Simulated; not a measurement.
HfCo:

```
Hf Co
1.0
     1.58300   -4.69880    0.00000
     1.58300    4.69880    0.00000
     0.00000    0.00000    4.18000
Hf Co
2 2
Direct
  0.14052 0.85948 0.25000
  0.85948 0.14052 0.75000
  0.41517 0.58483 0.25000
  0.58483 0.41517 0.75000
```

The cell comes from a database or a generator and needn't be the stable form of this composition.

Base run:

* Program: an electronic-structure code
* Functional: LDA
* Potentials or basis: built-in PAW
* Cutoff: 420 eV (not typed: the program's choice for these potentials)
* k mesh: 7 × 7 × 5
* Occupations: fermi-dirac, width 0.05 eV
* Spin: collinear spin, antiferromagnetic start
* Starting moments: [0.0, 0.0, 2.0, -2.0] μB
* Hubbard terms: Co d U = 6 eV, Hf d U = 6 eV

Its results: band gap on the k mesh none (metal or under the smearing width); pressure 9.9 GPa; net moment -0.40 μB per cell; site moments Hf +0.12, -0.32; Co +1.14, -1.08 μB; largest force 0.431 eV/Å.

The run is repeated on the same cell with these changes: hubbard terms from Co d U = 6 eV, Hf d U = 6 eV to Co d U = 5 eV, Hf d U = 5 eV. What comes out?

Band gap on the k mesh none (metal or under the smearing width); pressure 4.3 GPa; net moment 0.00 μB per cell; site moments Hf +0.09, -0.09; Co +1.00, -1.00 μB; largest force 0.212 eV/Å.

Caveats: the magnetic or orbital state may not be the lowest; the PAW data sets come from PBE, with cores solved anew for the run's functional, which leaves a small shift of forces and pressure; the U is typed as a test and isn't derived for this compound; the starting moments weren't kept (some runs).

Timing: of two timed runs behind this (LDA+U single point; inputs of 4 atoms), the shorter took 4.4 min of wall time and the longer 7.7 min, on 2 threads of Arm Neoverse V1. Launch command: `dft run input.yaml --threads 2 --pin off --max-ram 5632MiB --backend cpu --events-out ev --progress --plain --runs-dir out`. The hosts were shared with other jobs. The program was a development build.
